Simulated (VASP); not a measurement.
The system is ThAs.

```xyz
2
Lattice="0.0000 2.9860 2.9860 2.9860 0.0000 2.9860 2.9860 2.9860 0.0000" Properties=species:S:1:pos:R:3 pbc="T T T"
Th    0.0000    0.0000    0.0000
As    2.9860    2.9860    2.9860
```

Base run:

```yaml
Program: VASP 6.6.1
Functional: TPSS
Potentials_or_basis: VASP PAW PBE potentials, release 64 (Th, As)
Cutoff: 520 eV
k_mesh: 8 × 8 × 8
Occupations: fermi-dirac, width 0.05 eV
Spin: no spin polarisation
```

Its results: pressure 1.8 GPa.

Task: The run is repeated on the same cell with these changes: functional from TPSS to r2SCAN. What comes out?

Result: Pressure 2.3 GPa.

Caveats: the PAW data sets were made with another functional, which shifts forces and pressure a little.

Run times: two timed runs behind this (inputs of 2 atoms) needed 2.3 min of wall time each, on one MPI rank of Intel Xeon 6975P-C (Granite Rapids). The hosts were shared, so the times are rough.
